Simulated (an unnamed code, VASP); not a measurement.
**One calculation of MgGe3, two programs**

Contents of INCAR:

```
SYSTEM = MgGe3
ALGO = Normal
EDIFF = 1E-6
ENCUT = 520
GGA = PS
ISIF = 2
ISMEAR = 0
LASPH = .TRUE.
LCHARG = .FALSE.
LREAL = .FALSE.
LWAVE = .FALSE.
NBANDS = 30
NELM = 100
PREC = Accurate
SIGMA = 0.1
```

File KPOINTS:

```
k-points
0
G
  6 6 6
  0 0 0
```

The input POSCAR:

```
MgGe3
1.0
   -2.2504795038      2.2504795038      4.6774032071
    2.2504795038     -2.2504795038      4.6774032071
    2.2504795038      2.2504795038     -4.6774032071
Mg Ge
1 3
Direct
    0.0000000000      0.0000000000      0.0000000000
    0.7500000000      0.2500000000      0.5000000000
    0.2500000000      0.7500000000      0.5000000000
    0.5000000000      0.5000000000      0.0000000000
```

Input for the unnamed code:

```yaml
crystal:
  lattice:
    - [-2.2504795038, 2.2504795038, 4.6774032071]
    - [2.2504795038, -2.2504795038, 4.6774032071]
    - [2.2504795038, 2.2504795038, -4.6774032071]
  atoms:
    - { symbol: Mg, position: [0.0, 0.0, 0.0] }
    - { symbol: Ge, position: [0.75, 0.25, 0.5] }
    - { symbol: Ge, position: [0.25, 0.75, 0.5] }
    - { symbol: Ge, position: [0.5, 0.5, 0.0] }
basis:
  ecutwfc: 420
kpoints:
  mp_grid: { grid: [6, 6, 6] }
hamiltonian:
  xc: pbesol
scf:
  occupations: { method: gaussian, width: 0.1 }
output:
  forces: true
  stress: true
  eigenvalues: true
```

Alike in both runs: task single point; functional PBEsol; k mesh 6 × 6 × 6; occupations gaussian, width 0.1 eV; no spin polarisation.

|  | VASP | unnamed code |
| --- | --- | --- |
| version | VASP 6.6.1 | unnamed code |
| potentials or method | VASP PAW PBE potentials, release 64 (Mg, Ge_d) | scalar-relativistic, plane waves, PAW |
| plane-wave cutoff (eV) | 520 | 420 |
| valence electrons in the cell | 44 | 52 |

|  | VASP | unnamed code | unnamed code less VASP |
| --- | --- | --- | --- |
| gap on the k mesh at the Fermi level (eV) | none | none | - |
| pressure (GPa) | -9.5 | -9.5 | +0.04 |

A gap of «none» marks a metal or a gap that the smearing closes. With one functional, cell and mesh, what is left measures potentials, basis and numerics. The two sets of potentials don't hold the same shells in valence.

Caveats: the PAW data sets were made with another functional, which shifts forces and pressure a little (VASP).

Cost of the runs:

- unnamed code: 13 s of wall time on 1 thread (processor not recorded), started by `dft run input.yaml --threads 1 --pin off --max-ram 1331MiB --backend cpu --events-out ev --progress --plain --runs-dir out`.

Each run was timed once on a shared host, so it is rough. A run may also have computed things that aren't shown. The unnamed code was a development build. These times show the scale of the cost.
